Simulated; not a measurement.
## FeSi2 (Linzhiite) under changes of volume

One of the cells (12.560 Å³/atom); the others are scaled copies at fixed shape and fractional positions:

```xyz
3
Lattice="2.7018 0.0000 0.0000 0.0000 2.7018 0.0000 0.0000 0.0000 5.1620" Properties=species:S:1:pos:R:3 pbc="T T T"
Fe    0.0000    0.0000    0.0000
Si    1.3509    1.3509    3.7682
Si    1.3509    1.3509    1.3937
```

```yaml
Program: an electronic-structure code
Functional: PBE
Potentials_or_basis: all-electron LAPW, scalar-relativistic
Cutoff: 283 eV (chosen from the basis error)
Basis_error_allowed: 0.001 eV/atom
k_mesh: 10 × 10 × 5
Occupations: fermi-dirac, width 0.05 eV
Spin: collinear spin, ferromagnetic start
Starting_moments: "[3.0, 0.0, 0.0] μB"
```

| volume (Å³/atom) | energy over the lowest point (meV/atom) | pressure (GPa) | largest force (eV/Å) |
| --- | --- | --- | --- |
| 11.821 | 27.58 | 12.8 | 0.686 |
| 12.068 | ? | ? | ? |
| 12.314 | 2.64 | 3.7 | 0.460 |
| 12.560 | 0.00 | -0.2 | 0.358 |
| 12.806 | 3.01 | -3.6 | 0.262 |
| 13.053 | 10.97 | -6.7 | 0.172 |

**Question.** What does the run at 12.068 Å³/atom give?

**Answer.** Energy over the lowest point 11.60 meV/atom; pressure 8.0 GPa; largest force 0.570 eV/Å.

Worked out: A Birch-Murnaghan fit of order 3 (a polynomial in V^(-2/3)) to the other rows has its minimum at 12.55 Å³/atom with B0 = V·E''(V) = 186 GPa and B' = 5.0 at fixed shape and positions, which overstates the stiffness. It gives 11.53 meV/atom at 12.068 Å³/atom, against the run's 11.60, and -dE/dV = 8.0 GPa, against 8.0.

Energies are extrapolated to zero smearing.

Caveats: the starting moments weren't kept.

Timing: 6 timed runs behind this (PBE single point; inputs of 3 atoms) took 12 to 15 s of wall time each (median 13 s), on 4 threads of Arm Neoverse V2. Launch command: `dft run input.yaml --threads 4 --pin off --max-ram 12288MiB --backend cpu --events-out ev --progress --plain --runs-dir out`. The hosts were shared with other jobs. The program was a development build.
